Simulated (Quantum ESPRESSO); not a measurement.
CsFeF3:

```xyz
5
Lattice="4.3118 0.0000 0.0000 0.0000 4.3118 0.0000 0.0000 0.0000 4.3118" Properties=species:S:1:pos:R:3 pbc="T T T"
Cs    0.0000    0.0000    0.0000
Fe    2.1559    2.1559    2.1559
F     2.1559    0.0000    2.1559
F     2.1559    2.1559    0.0000
F     0.0000    2.1559    2.1559
```

The cell comes from a database or a generator and needn't be the stable form of this composition.

```yaml
Program: Quantum ESPRESSO 7.5
Task: single point
Functional: PBE
Potentials_or_basis: SSSP 1.3 efficiency PBE
Cutoff: 871 eV
Density_cutoff: 10640 eV
k_mesh: 6 × 6 × 6
Occupations: fermi-dirac, width 0.05 eV
Spin: collinear spin, ferromagnetic start
Starting_moments: "[0.0, 3.0, 0.0, 0.0, 0.0] μB"
```

On this cell: pressure -0.3 GPa; largest force zero by symmetry; net moment 4.00 μB per cell; site moments Cs -0.00; Fe +3.48; F +0.08 μB; band gap on the k mesh none (metal or under the smearing width).

The same run follows on a disturbed copy (atoms moved at random, drawn with an rms of 0.05 Å):

```xyz
5
Lattice="4.3118 0.0000 0.0000 0.0000 4.3118 0.0000 0.0000 0.0000 4.3118" Properties=species:S:1:pos:R:3 pbc="T T T"
Cs   -0.0143   -0.0078   -0.0117
Fe    2.1595    2.1809    2.1479
F     2.1511    0.0218    2.1596
F     2.1774    2.1291    0.0162
F    -0.0021    2.1657    2.1971
```

Problem. What changes?

Solution. The energy (extrapolated to zero smearing) moves by +1.7 meV/atom; pressure -0.3 GPa; largest force 0.136 eV/Å; net moment 4.00 μB per cell; site moments Cs -0.00; Fe +3.46; F +0.08 μB; band gap on the k mesh none (metal or under the smearing width).

Forces on the atoms (eV/Å):
```
Cs   0.064  0.035  0.074
Fe  -0.018 -0.097  0.087
F   -0.003 -0.063 -0.018
F   -0.073  0.111 -0.027
F    0.029  0.014 -0.117
```

Caveats: a cell with one magnetic atom can't hold antiferromagnetic order, which such compounds often take; semilocal functionals often make such compounds metallic where correlation or magnetic order opens a gap, which also shifts bond lengths.

Of two timed runs behind this (PBE single point; inputs of 5 atoms), the shorter took 2.7 min of wall time and the longer 14 min, on one thread of AMD EPYC 9R14 (Zen 4). Launch command: `OMP_NUM_THREADS=1 pw.x -in pw.in > pw.out`. The hosts were shared with other jobs, which can slow a run.
